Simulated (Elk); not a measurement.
**Doping NbH₂ through the nuclear charge of Nb**

The nuclei carry fractional charges, and the cell as many electrons: an alchemical model of alloying.

The cell is held:

```
cell (Å)
  0.0000 2.2815 2.2815
  2.2815 0.0000 2.2815
  2.2815 2.2815 0.0000
atom  nuclear charge  fractional position
  1  41.00  0.0000 0.0000 0.0000
  2  1.00  0.2500 0.2500 0.2500
  3  1.00  0.7500 0.7500 0.7500
```

The cell is entry 9009022 of the Crystallography Open Database, unrelaxed.

Level of theory: DFT with PBE, scalar-relativistic, in Elk 11.2.3 (with local patches); a Γ-centred 12×12×12 k mesh, Fermi–Dirac smearing of 0.054 eV, R·Kmax = 7.5, lmax = 8, sphere radii Nb 2.30, H 1.24 bohr, no spin polarisation. all-electron APW+lo with Dirac cores.

Elk's basis wasn't converged run by run.

Atom 1 changes charge, and the electrons follow. A fractional atom takes the basis of the next heavier element. N(EF) comes from the interpolated density of states, gaps from the mesh and a band path.

| charges | gap (eV) | N(EF), interpolated DOS (states/eV/atom) | sphere electrons − Z, atom 1 | interstitial electrons |
| --- | --- | --- | --- | --- |
| 40.60 (Zr–Nb) | 0.00 | 0.29 | -2.606 | ? |
| 40.80 (Zr–Nb) | 0.00 | 0.30 | -2.600 | 3.104 |
| 40.90 (Zr–Nb) | 0.00 | 0.32 | -2.595 | 3.108 |
| 41.00 (Nb) | 0.00 | 0.35 | -2.590 | 3.110 |
| 41.40 (Nb–Mo) | 0.00 | 0.48 | -2.559 | ? |
| host + 0.40 e on a uniform background | 0.00 | 0.45 | -2.393 | 3.285 |

Question: Give the missing entry: row "40.60 (Zr–Nb)", column "interstitial electrons".

Answer: 3.095.

Question: Give the missing entry: row "41.40 (Nb–Mo)", column "interstitial electrons".

Answer: 3.109.

Cost: 6 timed runs behind this (inputs of 3 atoms) needed 60 to 65 s of wall time each (median 64 s), on one thread of Arm Neoverse V1. Launch command: `OMP_NUM_THREADS=1 elk`. The machines were shared with other jobs, which can slow a run.
